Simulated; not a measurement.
## Sensitivity of the gradients in CsH3O2 to the input

Cell: a COD entry, atoms as given.

```yaml
crystal:
  lattice:
    - [-2.19044, 2.19044, 7.73262]
    - [2.19044, -2.19044, 7.73262]
    - [2.19044, 2.19044, -7.73262]
  atoms:
    - { symbol: Cs, position: [0.75000, 0.25000, 0.50000] }
    - { symbol: Cs, position: [0.00000, 0.00000, 0.00000] }
    - { symbol: H, position: [0.50000, 0.50000, 0.00000] }
    - { symbol: H, position: [0.25000, 0.75000, 0.50000] }
    - { symbol: H, position: [0.37500, 0.62500, 0.75000] }
    - { symbol: H, position: [0.37500, 0.12500, 0.75000] }
    - { symbol: H, position: [0.87500, 0.62500, 0.25000] }
    - { symbol: H, position: [0.37500, 0.62500, 0.25000] }
    - { symbol: O, position: [0.58100, 0.58100, 0.00000] }
    - { symbol: O, position: [0.33100, 0.83100, 0.50000] }
    - { symbol: O, position: [0.16900, 0.66900, 0.50000] }
    - { symbol: O, position: [0.41900, 0.41900, 0.00000] }
```

Sites (sets of like atoms) are named by element and the number of their first atom in this list.

Reference run. Method: Kohn–Sham DFT, PBE, plane waves and PAW, scalar-relativistic, 420 eV cutoff, Γ-centred 7×7×7 k-points, Fermi–Dirac smearing 0.02 eV.

Q: The input is changed as follows: `basis.ecutwfc`: not typed → 22.0 Ry; `hamiltonian.pseudopotentials`: {kind: paw} → {kind: paw, source: dft}. What happens to V_zz (10²¹ V/m²) and η?

A: 

```csv
site,atom,V_zz reference,η reference,V_zz changed,η changed
Cs,1,1.03,0.00,0.87,0.00
H3,3,-0.045,0.00,0.83,0.00
H5,5,-0.32,0.82,0.44,0.63
O,9,-8.62,0.00,-5.60,0.01
```

The largest change of V_zz is on O, from -8.62 to -5.60. In per cent, |V_zz| changes by -15 on Cs, -35 on O (all sites that start above 0.5). On H5 V_xx and V_yy change places (or their axes turn by over 50°), so the two values of η hide a larger change. V_zz changes sign on H5 (same axis), H3 (same axis). The changed run reads another set of PAW files. At these positions the changed run has forces up to 1.1 eV/Å, so its atoms aren't at their own equilibrium. SCF iterations: 7 and 8. New warnings: cutoff below recommended. In the changed run the cutoff of 299 eV lies below the one recommended for these PAW files, so its values aren't converged ones.

On the reference run: At this cell the PBE pressure is -5 GPa, so with PBE the cell would shrink if it were relaxed. The entry's cell may itself be off. The largest force is 0.6 eV/Å, so the atoms aren't at the calculated equilibrium and relaxing them would move these values. Without spin–orbit coupling (the program notes it for Cs) the gradients can shift by some per cent, and by up to a factor of two, as the program warns.

Of two timed runs behind this (inputs of 12 atoms), the shorter needed 21 s of wall time and the longer 25 s, on one thread of Arm Neoverse V1. Launch command: `dft run input.yaml --threads 1 --pin off --max-ram 2560MiB --backend cpu --events-out ev --progress --plain --runs-dir out`. The hosts were shared, and the program was a development build.
